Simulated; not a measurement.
Structure from Materials Project entry mp-933 (possibly hypothetical), not relaxed further.

YAs: DFT, r2SCAN, PAW with the program's default frozen-core files, scalar-relativistic.

```yaml
crystal:
  lattice:
    - [0.0, 2.912938004, 2.912938004]
    - [2.912938004, 0.0, 2.912938004]
    - [2.912938004, 2.912938004, 0.0]
  atoms:
    - { symbol: "Y", position: [0.0, 0.0, 0.0] }
    - { symbol: As, position: [0.5, 0.5, 0.5] }
kpoints:
  mp_grid: { grid: [10, 10, 10] }
  band_path:
    path:
      - [0.0, 0.0, 0.0]
      - [0.5, 0.0, 0.5]
      - [0.625, 0.25, 0.625]
      - [0.375, 0.375, 0.75]
      - [0.0, 0.0, 0.0]
      - [0.5, 0.5, 0.5]
      - [0.5, 0.25, 0.75]
      - [0.5, 0.0, 0.5]
    npoints: 8
scf:
  occupations: { method: fermi_dirac, width: 0.05 }
hamiltonian:
  xc: r2scan
  pseudopotentials: { kind: paw }
output:
  forces: true
  stress: true
  eigenvalues: true
  efg: { contact_densities: true }
  populations: true
  bader: true
  dos: { projected: true, de: 0.2, e_range: [-14, 8] }
```

Output:

```
Y: output.efg is read without spin–orbit coupling, which moves field gradients at and beside such atoms by some per cent and up to a factor of two; PAW files take it under magnetization.noncollinear and magnetization.spin_orbit
Engine: dft
Pseudopotentials: kind: paw
Pseudopotential: Y, paw, valence charge 11, recommended cutoff 500 eV (meta_gga)
Pseudopotential: As, paw, valence charge 15, recommended cutoff 500 eV (meta_gga)
Functional definition: r2SCAN
  parameter k0 = 0.174
  parameter k1 = 0.065
  parameter a1 = 4.9479
  exchange = r2scan_x(k0 = k0, k1 = k1, a1 = a1)
  correlation = r2scan_c
Crystal: 2 atoms, lattice volume = 49.434 Å³
Basis set: ecut = 500 eV, 1243 PW (Γ), exchange–correlation on 128×128×128 points (64 copies of the dense FFT grid, shifted against one another)
Bands: 17, of which v1, the nominal top of the filled ones, is band 13 counted from 1 (12 counted from 0)
Symmetry: 48 space group operations
Space group: Fm-3m (ITA 225), of the structure as read, at distance tolerance 3.7e-5 Å
k-points: 47 of 1000
Non-local potential: Y, projectors of the file, l = 0: 3, l = 1: 2, l = 2: 2, l = 3: 1
Non-local potential: As, projectors of the file, l = 0: 2, l = 1: 2, l = 2: 3, l = 3: 1
PAW form: soft (Blöchl's): semilocal exchange-correlation on the pseudo side does not see the compensation charge
PAW frozen core: Y, regenerated for the run's functional (the file was generated under x = pbe(κ = 0.804, μ = 0.2195149727645171), c = pbe(β = 0.06672455060314922))
PAW frozen core: As, regenerated for the run's functional (the file was generated under x = pbe(κ = 0.804, μ = 0.2195149727645171), c = pbe(β = 0.06672455060314922))
PAW one-centre angular grid: Y, 590 points (default); XC on 160 Gauss nodes
PAW one-centre angular grid: As, 590 points (default); XC on 160 Gauss nodes
Initial density: superposition of atomic densities (neutral atoms: chi_scale 0, normalization atom), corrected by the library's trained network
Initial wavefunctions: pseudopotential atomic-orbital guess
Functional: x = r2scan, c = r2scan; τ floored in thin density (d = 2e-4 eV/Å³)
SCF iter   1: F=—  HF=-8727.941974 eV  |F-HF|=—  |Δ(HF+E_count)|=         —  Δρ=7.85e-3  dr2=6.69e-2  dr2_τ=9.55e-3  ethr=1.77e-3  ⟨swp⟩=5.9  Hψ=3704  notcnv=0
preconditioner: auto → Kerker (q_TF=auto, 2.451 Å⁻¹)  [metal: Δε(μ)=0.085 eV  Ē_g=8.069 eV  σ=0.050 eV  W_gap=0.36  n_scr=14 (ndim 8)  ℏωp=14.9 eV  f_vac=0.000  D(μ)=0.15/eV (n_scr^D=0)]
SCF iter   2: F=—  HF=-8727.966108 eV  |F-HF|=—  |Δ(HF+E_count)|=   2.41e-2  Δρ=4.90e-3  dr2=2.44e-2  dr2_τ=3.03e-4  ethr=2.57e-4  ⟨swp⟩=2.4  Hψ=1630  notcnv=0
SCF iter   3: F=—  HF=-8727.960964 eV  |F-HF|=—  |Δ(HF+E_count)|=   5.14e-3  Δρ=1.61e-3  dr2=2.24e-3  dr2_τ=7.65e-5  ethr=9.39e-5  ⟨swp⟩=2.4  Hψ=1308  notcnv=0
SCF iter   4: F=—  HF=-8727.960619 eV  |F-HF|=—  |Δ(HF+E_count)|=   3.45e-4  Δρ=6.28e-4  dr2=1.01e-4  dr2_τ=7.43e-6  ethr=8.63e-6  ⟨swp⟩=3.0  Hψ=1493  notcnv=0
SCF iter   5: F=—  HF=-8727.960678 eV  |F-HF|=—  |Δ(HF+E_count)|=   5.90e-5  Δρ=1.69e-4  dr2=2.23e-5  dr2_τ=2.23e-7  ethr=3.88e-7  ⟨swp⟩=2.0  Hψ=1110  notcnv=0
SCF iter   6: F=—  HF=-8727.960682 eV  |F-HF|=—  |Δ(HF+E_count)|=   3.43e-6  Δρ=2.12e-5  dr2=3.20e-7  dr2_τ=1.11e-8  ethr=8.57e-8  ⟨swp⟩=2.0  Hψ=986  notcnv=0
SCF iter   7: F=-8727.960682 eV  HF=-8727.960682 eV  |F-HF|=2.32e-8  |Δ(HF+E_count)|=   2.11e-7  Δρ=6.81e-6  dr2=3.76e-8  dr2_τ=3.29e-10  ethr=3.85e-10  ⟨swp⟩=5.1  Hψ=3301  notcnv=0
SCF 1 converged in 7 iterations: F = -8727.960682 eV  dr2 = 3.76e-8
  greatest PAW one-centre occupation: 0.999 electrons in one spin orbital (limit 2), on the As atom at site 1 (counted from 0), in its partial waves of l = 2
NSCF: frozen V_eff on 57 k-points
SCF converged after 7 iterations
Free energy (F): -8727.960682 eV
Harris-Foulkes:  -8727.960682 eV  (|F-HF|=2.32e-8)
Internal energy: -8727.959265 eV  (E = F + TS)
E sigma→0 (E₀):  -8727.959974 eV
Entropy (-TS):   -0.001417 eV (-0.708 meV/atom)
Fermi energy:    10.406107 eV
--- Per-component energies (eV) ---
  E_band       = -341.250902
  E_kinetic    = 409.302583
  E_local      = -2344.716009  (includes V_loc(G=0)·N_el)
  E_nonlocal   = -621.045008
  E_hartree    = 1168.516697
  E_xc         = -244.253513
  E_vxc        = -308.701601  (∫ρ·V_xc dr)
  E_paw        = -4689.249291  (= ΣΔE_a)
  E_vpaw       = 170.563329  (= ΣTr[D̂ρ^β])
  E_aug_tail   = -0.000003  (compensation charges beyond the density's cutoff)
  E_vtau       = 16.311887  (kinetic-family band-sum trace: ∫τ·v_τ [+ j·A + Jᵃ·Aᵃ] dr)
  E_ewald      = -2404.903360
  E_core_change = -1.611361  (= ΣΔE_core)
  E_smearing   = -0.001417  (= −TS)
  E_closure    = -0.000000  (closes the sum)
  Σ components = -8727.960682   (vs F -8727.960682, Δ=0.00e0)
--- Forces (eV/Å), atoms counted from 1 ---
  atom   1  Y     -0.00000000    -0.00000000     0.00000000
  atom   2  As     0.00000000    -0.00000000    -0.00000000
  max |Σ_I F_I| component: 1.91e-30 eV/Å
--- Stress (GPa, compression-positive) ---
       -0.057909       0.000000      -0.000000
        0.000000      -0.057909       0.000000
        0.000000      -0.000000      -0.057909
  P = ⅓ Tr σ = -0.0579 GPa (-0.579 kbar)
--- PAW observables at the nuclei: V_zz in 10²¹ V/m², potentials from the cell's mean, atoms counted from 1 ---
  atom   1  Y  V_zz =    +0.000000   η = 0.0000   by run symmetry: forbidden
            electrostatic potential = -5714.819663 V   contact ρ = 443556.149072 e/Å³
  atom   2  As V_zz =    +0.000000   η = 0.0000   by run symmetry: forbidden
            electrostatic potential = -4518.392178 V   contact ρ = 235283.540837 e/Å³
--- Band table (eV; the first three rows and the last of 47) ---
  k-point 0: bands = ["-33.5975", "-24.5781", "-24.5781", "-24.5630", "-24.5630", "-24.5630", "-12.8651", "-12.8651", "-12.8651", "-0.9844", "10.7900", "10.7900", "10.7900", "12.0766", "12.0766", "12.0766", "12.7563"]
  k-point 1: bands = ["-33.5964", "-24.5782", "-24.5782", "-24.5629", "-24.5629", "-24.5629", "-12.8854", "-12.8662", "-12.8662", "-0.8726", "9.9029", "10.2475", "10.2475", "12.2796", "12.2796", "12.3864", "13.4364"]
  k-point 2: bands = ["-33.5932", "-24.5784", "-24.5784", "-24.5629", "-24.5627", "-24.5627", "-12.9377", "-12.8690", "-12.8690", "-0.5618", "8.5096", "9.4520", "9.4520", "12.6704", "12.7174", "12.7174", "14.7825"]
  k-point 46: bands = ["-33.5815", "-24.5782", "-24.5765", "-24.5628", "-24.5621", "-24.5614", "-12.9916", "-12.9622", "-12.9341", "0.2052", "7.7408", "8.1102", "8.1582", "12.7098", "14.1181", "14.4959", "15.2149"]
--- Löwdin populations: 2 sites ---
  site symbol       q [e]
     0      Y     10.3217
     1     As     15.6387
  spilling = 0.001524 (of n_electrons = 26.000000)
--- Bader charges: 2 sites ---
  site symbol  charge [e]  shift [e]
     0      Y      1.8316     0.0000
     1     As     -1.8316     0.0000
  estimated error of the sums over rays = 3.9e-4 e
```

populations.tsv:

```
# site	symbol	l	j	q
# orbitals = lowdin
# n_electrons = 26.000000
# spilling = 0.001524
0	Y	0_4S	-	1.974368
0	Y	0_5S	-	0.427916
0	Y	1_4P	-	5.989172
0	Y	2_4D	-	1.930248
1	As	0_4S	-	1.552535
1	As	1_4P	-	4.089470
1	As	2_3D	-	9.996657
```

bader_charges.tsv:

```
# site	symbol	x_ang	y_ang	z_ang	partial_charge_e	electrons	volume_ang3	relative_density_drop	shared_charge_e	partial_wave_shift_e
# quadrature_error_electrons = 3.9e-4
0	Y	0.0000	0.0000	0.0000	1.83159	37.16841	15.59	-	1.83159	0.00000
1	As	2.9129	2.9129	2.9129	-1.83159	34.83159	33.85	-	-1.83159	0.00000
```

The run behind this (2 atoms in its input) took 20 s (wall time) on one thread (processor not recorded). The program was a development build.
